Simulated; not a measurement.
## LuBi2ClO4, a database entry at a rescaled volume

```
Cl Lu O Bi
1.0
     3.83904    0.00000    0.00000
     0.00000    3.83904    0.00000
     0.00000    0.00000    8.89270
Cl Lu O Bi
1 1 4 2
Cartesian
  0.0000 0.0000 4.4463
  0.0000 0.0000 0.0000
  1.9195 0.0000 7.5410
  0.0000 1.9195 7.5410
  1.9195 0.0000 1.3517
  0.0000 1.9195 1.3517
  1.9195 1.9195 6.3965
  1.9195 1.9195 2.4962
```

Level: PBE, no spin polarisation; 420 eV; 7×7×3 Γ-centred mesh; fermi-dirac occupations (width 0.1 eV); the program, fixed geometry.

(1) How is the charge shared?

(2) Metal or insulator? Give the gap.

(3) Which orbitals make up the band edges?

(4) What does the stress say?

(5) Which atom feels the largest force, and which way?

Origin: a database entry at a rescaled volume. Caveats: no spin-orbit coupling, which can shift this gap by tenths of an eV.

Results:

(1) Bader charges in e: Lu +2.21, Bi +1.79, Cl -0.75, O -1.26. In the mean Lu gives up most and O takes most.

(2) The gap is 1.21 eV, indirect (the least direct gap found is 1.58 eV).

(3) Within 0.7 eV of the edges, the states project mainly on O p (74 %) below the gap and on Bi p (68 %) above it.

(4) The pressure is 2.3 GPa (compression positive), so with the atoms held at these fractions the cell would first expand.

(5) The largest is on Bi7 (and as large on other atoms): 0.10 eV/Å, components (0.00, 0.00, 0.10). It makes 59° with the line to a nearest neighbour, O3 at 2.23 Å.

Run time: the run behind this (8 atoms in its input) took 64 s of wall time on one thread (processor not recorded). The program was a development build.
